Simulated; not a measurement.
## CuO (Tenorite): the effect of functional

CuO (Tenorite):

```
Cu O
1.0
     2.39064   -1.74700    0.00000
     2.39064    1.74700    0.00000
    -0.87743    0.00000    5.15867
Cu O
2 2
Direct
  0.49680 0.00320 0.50000
  0.00320 0.49680 0.00000
  0.40560 0.57140 0.75370
  0.57140 0.40560 0.25370
```

The cell isn't the ideal one: volume scaled by 1.06.

Alike in all runs:

| Property | Result |
| --- | --- |
| Program | unnamed code |
| Task | single point |
| Potentials or basis | built-in PAW |
| k mesh | 10 × 10 × 5 |
| Occupations | fermi-dirac, width 0.05 eV |
| Spin | no spin polarisation |

```csv
functional,cutoff,pressure (GPa),largest force (eV/Å)
LDA,420 eV (not typed: the program's choice for these potentials),-17.7,0.81
PBEsol,420 eV (not typed: the program's choice for these potentials),-11.5,0.75
r2SCAN,500 eV (not typed: the program's choice for these potentials),?,?
```

**Question.** What does the run with functional r2SCAN give?

**Answer.** Pressure -10.5 GPa; largest force 0.71 eV/Å.

Caveats: the run has no spin polarisation; the PAW data sets come from PBE, with cores solved anew for the run's functional, which leaves a small shift of forces and pressure.

Wall times with 4 atoms in the input: LDA single point, 12 s; PBEsol single point, 15 s; r2SCAN single point, 29 s. They ran on 2 threads of Intel Xeon at 2.5 GHz (Skylake/Cascade Lake). The times give a sense of scale, and aren't a controlled comparison. The hosts were shared with other jobs. The program was a development build.
